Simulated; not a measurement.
SiO₂ (Ama2) by several functionals

All numbers come from an electronic-structure code. Spin-unpolarised throughout; all numbers are computed.

The cell is a 12-atom cell of SiO₂ (Ama2) from a materials database; cell and atoms were relaxed with r2SCAN. Space group Ama2 (No. 40), orthorhombic; a = 8.296 Å, b = 8.790 Å, c = 4.977 Å in the conventional setting, 15.12 Å³ an atom. Si has 4 O at 1.61 Å; O has 2 Si at 1.61 Å.

```
Si O
1.0
     8.29557    0.00000    0.00000
     0.00000    4.39487    2.48857
     0.00000   -4.39487    2.48857
Si O
4 8
Direct
  0.93730 0.66903 0.33998
  0.43730 0.33998 0.66903
  0.56270 0.66903 0.33998
  0.06270 0.33998 0.66903
  0.00000 0.60333 0.60333
  0.54184 0.03137 0.46308
  0.25000 0.26309 0.57733
  0.45816 0.46308 0.03137
  0.75000 0.57733 0.26309
  0.04184 0.46308 0.03137
  0.50000 0.60333 0.60333
  0.95816 0.03137 0.46308
```

Band edges at fixed r2SCAN geometry:
```
 level  k mesh  gap (eV)    kind  edges  least direct gap (eV)
   PBE   4×6×6      5.79  direct      Γ                   5.79
r2SCAN   4×6×6      6.41  direct      Γ                   6.41
 HSE06   2×4×4      7.56  direct      Γ                   7.56
  PBE0   2×4×4      8.32  direct      Γ                   8.32
```
PBE: smearing of 0.02 eV; the others have fixed occupations.
Wave cutoffs: 420 eV, 500 eV (r2SCAN).

HSE06 gives a direct gap of 7.56 eV at Γ.

r2SCAN covers 35 % of the step from PBE to HSE06. Among these functionals the gap stays direct.

r2SCAN (ground state on 4×6×6): ε∞: 2.14, 2.13 and 2.13 along x, y and z. Born charges, averaged over directions: Si +3.34, O -1.68 to -1.66 e. The program notes that the ground state's band table doesn't vouch for all the bands that the response reads.

On the PBEsol cell (a = 8.335 Å, b = 8.837 Å, c = 5.013 Å), with PBEsol: All optical modes at Γ are real, from 32 to 1184 cm⁻¹ without the longitudinal term; this says nothing of other wave vectors. With the long-range field the highest mode reaches 1218 cm⁻¹. The electronic dielectric tensor ε∞ is 2.23, 2.22 and 2.22 along x, y and z. With the ions relaxed, ε⁰ is 4.0 along x and y, 3.9 along z. Born charges, averaged over directions: Si +3.34, O -1.68 to -1.66 e. The program notes that the ground state's band table doesn't vouch for all the bands that the response reads.

The meshes of the hybrids are coarse, so their gaps aren't converged to the digits shown.

Run times: 9 timed runs behind this took 2.6 to 51 s of wall time each (median 11 s), on one NVIDIA H100 GPU, with 2 threads of AMD EPYC 7R13 (Zen 3). Of these: PBE band structure, 2.6 s; r2SCAN single point, 3 s; r2SCAN relaxation, 6.1 s; PBE relaxation, 11 s; HSE06 single point, 28 s; PBE0 single point, 32 s. This isn't a like-for-like benchmark. The hosts were shared with other jobs. The program was a development build.
